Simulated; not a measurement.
# SrLaCuO4: O vacancy

Computed with a plane-wave PAW code (scalar-relativistic, PAW set soft_2): PBEsol, no spin polarisation, 420 eV cutoff, k-mesh 5×5×5.

The relaxed host crystal (no gap at this level of theory):

```xyz
7
Lattice="-1.9095 1.9095 6.1713 1.9095 -1.9095 6.1713 1.9095 1.9095 -6.1713" Properties=species:S:1:pos:R:3 pbc="T T T"
Cu    0.0000    0.0000    0.0304
La    0.0000    0.0000    4.4478
O     0.0000    1.9095    6.1116
O     1.9095    0.0000    6.1116
O     0.0000    0.0000   10.3193
O     0.0000    0.0000    2.1159
Sr    0.0000    0.0000    7.8910
```

Supercell of 21 atoms, rows of the matrix [[-1,-1,-2],[0,0,-1],[1,-2,-1]] times the cell vectors; O vacancy at (0.995, 0.495, 0.500) in fractions of the cell above. Atoms are relaxed at the host's cell, from a start shaken by 0.05 Å near the defect.

Distances from the empty O site (Å), by shell of the perfect crystal:

```csv
shell,perfect crystal,"relaxed, charge 0"
2 Cu,1.91,1.80
```

| charge | gap of the cell on the mesh (eV) |
| --- | --- |
| 0 | 0.00 |

No formation energy is given, since most atoms moved, so the host may distort by itself.

Caveats: most atoms moved far, the host may distort by itself; small supercell, so energies and levels can be off by tenths of an eV; one random start near the defect, so other minima are possible; the host has an open 3d shell and was run without spin or U, while such compounds are often magnetic insulators.

Wall time of the runs, where recorded: PBEsol single point (21 atoms), 20 s; PBEsol cell relaxation (7 atoms), 1.9 min; PBEsol relaxation (20 atoms), 6.9 min. They ran on 8 threads of Arm Neoverse V1. The times give a sense of scale, and aren't a controlled comparison. The machines were shared with other jobs. The program was a development build.
